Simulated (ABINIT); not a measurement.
# HgTe (I-4m2) in ABINIT: reference runs

Reference runs on HgTe: the cell as given and a disturbed copy.

Everything below comes from runs of ABINIT 10.8.3 (patched build). Logs are shortened: lines on timing, memory, paths and dates and some standing lists are left out, and cuts for length are marked. The log counts tension as positive stress, the text compression.

**1. The crystal as given**

The structure is tetragonal, space group I-4m2 (No. 119). Conventional cell: a = 6.091 Å, b = 6.091 Å, c = 3.119 Å, α = 90.00°, β = 90.00°, γ = 90.00°. Around Hg (site symmetry -4m2) lie 2 Hg at 3.12 Å and 4 Te at 3.14 Å. Te (site symmetry -4m2) is surrounded by 2 Te at 3.12 Å and 4 Hg at 3.14 Å.

Measurements of this composition are mostly on another form, of space group No. 216.

**2. Single point, PBE**

run.abi reads:

```
# Pseudopotentials
pp_dirpath "./"
pseudos "Hg.GGA_PBE-JTH.xml, Te.GGA_PBE-JTH.xml"

# Structure
acell 8.6563390704 8.6563390704 8.6563390704
rprim
    -0.6648717787     0.6648717787     0.3404277249
     0.6648717787    -0.6648717787     0.3404277249
     0.6648717787     0.6648717787    -0.3404277249
ntypat 2
znucl 80 52
natom 2
typat 1 2
xred
     0.7500000000     0.2500000000     0.5000000000
     0.0000000000     0.0000000000     0.0000000000

# Plane-wave basis
ecut 19.0
pawecutdg 38.0
pawxcdev 0

# k points
kptopt 1
ngkpt 10 10 10
nshiftk 1
shiftk 0.0 0.0 0.0

# Exchange and correlation
ixc 11

# Bands and occupations
nband 13
occopt 3
tsmear 0.00183747

# SCF cycle
nstep 100
tolvrs 1.0e-9

# Output
iomode 3
prtwf 0
prtden 0
prteig 0
prtebands 0
enunit 1
```

Potentials or basis: JTH PAW PBE v2.0.

Started as:

```
> abinit run.abi > log 2>&1
```

run.abo:

```text
.Version 10.8.3 of ABINIT
 Symmetries : space group I-4 m 2 (#119); Bravais tI (body-center tetrag.)
================================================================================
 Values of the parameters that define the memory need of the present run
     intxc =       0    ionmov =       0      iscf =      17    lmnmax =      18
     lnmax =       6     mgfft =      36  mpssoang =       3    mqgrid =    3001
     natom =       2  nloc_mem =       2    nspden =       1   nspinor =       1
    nsppol =       1      nsym =       8    n1xccc =       1    ntypat =       2
    occopt =       3   xclevel =       2
       mpw =        1562          nfft =       46656          nkpt =         102
 PAW method is used; the additional fine FFT grid is defined by:
   mgfftf=        50    nfftf =    125000
================================================================================
================================================================================

--------------------------------------------------------------------------------
------------- Echo of variables that govern the present computation ------------
--------------------------------------------------------------------------------
 -outvars: echo values of preprocessed input variables --------
            acell      8.6563390704E+00  8.6563390704E+00  8.6563390704E+00 Bohr
              amu      2.00590000E+02  1.27600000E+02
             ecut      1.90000000E+01 Hartree
           enunit           1
                       outvar_i_n : Printing only first  50 k-points.
              ixc          11
                       outvar_i_n : Printing only first  50 k-points.
         kptrlatt       10    0    0      0   10    0      0    0   10
          kptrlen      5.89371563E+01
            natom           2
            nband          13
            ngfft          36      36      36
          ngfftdg          50      50      50
             nkpt         102
            nstep         100
             nsym           8
           ntypat           2
                       prtocc : prtvol=0, do not print more k-points.
           occopt           3
        pawecutdg      3.80000000E+01 Hartree
         pawxcdev           0
           prtden           0
        prtebands           0
           prteig           0
            prtwf           0
            rprim     -6.6487177870E-01  6.6487177870E-01  3.4042772490E-01
                       6.6487177870E-01 -6.6487177870E-01  3.4042772490E-01
                       6.6487177870E-01  6.6487177870E-01 -3.4042772490E-01
          spgroup         119
           tolvrs      1.00000000E-09
           tsmear      1.83747000E-03 Hartree
            typat      1  2
           useylm           1
                       outvars : Printing only first  50 k-points.
           xangst      0.0000000000E+00  3.0456029982E+00  7.7970499939E-01
                       0.0000000000E+00  0.0000000000E+00  0.0000000000E+00
            xcart      0.0000000000E+00  5.7553555548E+00  1.4734289078E+00
                       0.0000000000E+00  0.0000000000E+00  0.0000000000E+00
             xred      7.5000000000E-01  2.5000000000E-01  5.0000000000E-01
                       0.0000000000E+00  0.0000000000E+00  0.0000000000E+00
            znucl       80.00000   52.00000

[... 141 lines left out ...]
 cartesian coordinates (angstrom) at end:
    1      0.00000000000000     3.04560299816060     0.77970499939076
    2      0.00000000000000     0.00000000000000     0.00000000000000

 cartesian forces (hartree/bohr) at end:
    1      0.00000000000000     0.00000000000000     0.00000000000000
    2     -0.00000000000000    -0.00000000000000    -0.00000000000000
 frms,max,avg= 2.8778169E-30 4.2831298E-30   0.000E+00  0.000E+00  0.000E+00 h/b

 cartesian forces (eV/Angstrom) at end:
    1      0.00000000000000     0.00000000000000     0.00000000000000
    2     -0.00000000000000    -0.00000000000000    -0.00000000000000
 frms,max,avg= 1.4798329E-28 2.2024739E-28   0.000E+00  0.000E+00  0.000E+00 e/A
 length scales=  8.656339070400  8.656339070400  8.656339070400 bohr
              =  4.580737362797  4.580737362797  4.580737362797 angstroms
 Fermi (or HOMO) energy (eV) =  -2.44728   Average Vxc (eV)=  -9.63398
 Eigenvalues (   eV  ) for nkpt= 102  k points:
 kpt#   1, nband= 13, wtk=  0.00100, kpt=  0.0000  0.0000  0.0000 (reduced coord)
 -14.85695   -9.85969   -9.15695   -9.08117   -8.65694   -8.65694   -5.88238   -4.83437
  -4.83437    1.10014    2.26102    4.59308    4.59308
 prteigrs : prtvol=0 or 1, do not print more k-points.

--- !EnergyTerms
iteration_state     : {dtset: 1, }
comment             : Components of total free energy in Hartree
kinetic             :  1.27116259402540E+01
hartree             :  1.06231836507540E+01
xc                  : -7.27868176528633E+00
Ewald energy        : -4.21916354365243E+01
psp_core            :  7.05053088540423E+00
local_psp           : -3.03967660843411E+01
PAW spherical_terms : -1.05674313358343E+00
internal            : -5.05384859433229E+01
'-kT*entropy'       : -3.61223172868822E-04
total_energy        : -5.05388471664958E+01
total_energy_eV     : -1.37523209067412E+03
...

--- !EnergyTermsDC
iteration_state     : {dtset: 1, }
comment             : '"Double-counting" decomposition of free energy'
band_energy         : -5.46496620818425E+00
Ewald energy        : -4.21916354365243E+01
psp_core            :  7.05053088540423E+00
xc_dc               : -1.09899763409650E+01
PAW spherical_terms :  1.05753341493457E+00
internal            : -5.05385136853347E+01
'-kT*entropy'       : -3.61223172868822E-04
total_energy_dc     : -5.05388749085075E+01
total_energy_dc_eV  : -1.37523284557272E+03
...

--- !EnergyTermsWithPAWCore
iteration_state     : {dtset: 1, }
comment             : 'Components of total free energy, including PAW core contributions'
Total energy        : -2.64173126032972E+04
Total energy DC     : -2.64173126310392E+04
Total energy (eV)   : -7.18851696829142E+05
Total energy DC (eV): -7.18851697584041E+05
...

 Cartesian components of stress tensor (hartree/bohr^3)
  sigma(1 1)=  5.36229649E-05  sigma(3 2)=  0.00000000E+00
  sigma(2 2)=  5.36229649E-05  sigma(3 1)=  0.00000000E+00
  sigma(3 3)= -1.02394113E-04  sigma(2 1)=  0.00000000E+00

-Cartesian components of stress tensor (GPa)         [Pressure= -4.7582E-02 GPa]
- sigma(1 1)=  1.57764210E+00  sigma(3 2)=  0.00000000E+00
- sigma(2 2)=  1.57764210E+00  sigma(3 1)=  0.00000000E+00
- sigma(3 3)= -3.01253881E+00  sigma(2 1)=  0.00000000E+00

== END DATASET(S) ==============================================================
================================================================================

 -outvars: echo values of variables after computation  --------
            acell      8.6563390704E+00  8.6563390704E+00  8.6563390704E+00 Bohr
           etotal     -5.0538874909E+01
            fcart      1.5077209175E-30  2.0559830693E-30  4.2831297853E-30
                      -1.5077209175E-30 -2.0559830693E-30 -4.2831297853E-30
            rprim     -6.6487177870E-01  6.6487177870E-01  3.4042772490E-01
                       6.6487177870E-01 -6.6487177870E-01  3.4042772490E-01
                       6.6487177870E-01  6.6487177870E-01 -3.4042772490E-01
           strten      5.3622964929E-05  5.3622964929E-05 -1.0239411293E-04
                       0.0000000000E+00  0.0000000000E+00  0.0000000000E+00
           xangst      0.0000000000E+00  3.0456029982E+00  7.7970499939E-01
                       0.0000000000E+00  0.0000000000E+00  0.0000000000E+00
             xred      7.5000000000E-01  2.5000000000E-01  5.0000000000E-01
                       0.0000000000E+00  0.0000000000E+00  0.0000000000E+00
 Calculation completed.
```

Wall time 1.8 min (1 thread of Arm Neoverse V2, shared host); peak memory 0.18 GiB.

What came out:

```
Free energy                                           : -1375.2328 eV
Pressure                                              : 0.0 GPa
Band gap on the k mesh                                : none (metal or under the smearing width)
Valence electrons inside the program's atomic spheres : Hg 9.91; Te 3.03
```

Stress tensor (GPa, compression positive):
```
-1.58  0.00  0.00
 0.00 -1.58  0.00
 0.00  0.00  3.01
```

Spin-orbit coupling is left out, which matters for the levels of Hg, Te.

**3. Single point, PBE (atoms moved at random, drawn with an rms of 0.05 Å)**

run.abi reads:

```
# Pseudopotentials
pp_dirpath "./"
pseudos "Hg.GGA_PBE-JTH.xml, Te.GGA_PBE-JTH.xml"

# Structure
acell 3*1.0
rprim
    -5.7553555543     5.7553555543     2.9468578160
     5.7553555543    -5.7553555543     2.9468578160
     5.7553555543     5.7553555543    -2.9468578160
ntypat 2
znucl 80 52
natom 2
typat 1 2
xcart
    -0.0000517753     3.0718591435     0.7932204065
     0.0004812053    -0.0111529982    -0.0097182431 Angstrom
chkprim 0
chksymtnons 0
tolsym 1.0e-6

# Plane-wave basis
ecut 19.0
pawecutdg 38.0
pawxcdev 0

# k points
kptopt 1
ngkpt 10 10 10
nshiftk 1
shiftk 0.0 0.0 0.0

# Exchange and correlation
ixc 11

# Bands and occupations
nband 13
occopt 3
tsmear 0.05 eV

# SCF cycle
nstep 100
tolvrs 1.0e-9

# Output
iomode 3
prtwf 0
prtden 0
prteig 0
prtebands 0
```

Potentials or basis: JTH PAW PBE v2.0.

Started as:

```
> abinit run.abi > log 2>&1
```

Wall time 9.1 min (1 thread of Arm Neoverse V2, shared host); peak memory 0.48 GiB.

The run converged. Its results:

- Free energy: -1375.2318 eV
- Pressure: 0.0 GPa
- Largest force: 0.051 eV/Å
- Band gap on the k mesh: none (metal or under the smearing width)
- Valence electrons inside the program's atomic spheres: Hg 9.91; Te 3.04

Forces in eV/Å, atoms in the order of the input:
```
Hg   0.001 -0.051 -0.003
Te  -0.001  0.051  0.003
```

Stress tensor (GPa, compression positive):
```
-1.60  0.00  0.00
 0.00 -1.49 -0.02
 0.00 -0.02  3.03
```

Levels at points of the mesh, in eV from the Fermi level:
```
           k point  band 6  band 7  band 8  band 9  band 10  band 11  band 12  band 13
(0.00, 0.00, 0.00)   -6.21   -3.44   -2.39   -2.38     3.55     4.70     7.03     7.05
(0.50, 0.00, 0.00)   -6.15   -4.50   -1.88   -1.06    -0.16     3.29     3.88     5.97
(0.00, 0.50, 0.00)   -6.20   -4.48   -1.90   -1.03    -0.07     3.24     3.83     5.97
(0.50, 0.50, 0.00)   -6.16   -6.06   -0.87    1.53     2.02     2.93     3.50     9.26
(0.00, 0.00, 0.50)   -6.16   -6.06   -0.87    1.53     2.02     2.93     3.50     9.26
(0.50, 0.00, 0.50)   -6.20   -4.48   -1.90   -1.03    -0.07     3.24     3.83     5.97
(0.00, 0.50, 0.50)   -6.21   -4.50   -1.91   -1.11    -0.14     3.24     3.96     6.11
(0.50, 0.50, 0.50)   -6.14   -4.43   -4.27   -4.21     3.22     7.55     8.08     8.08
```
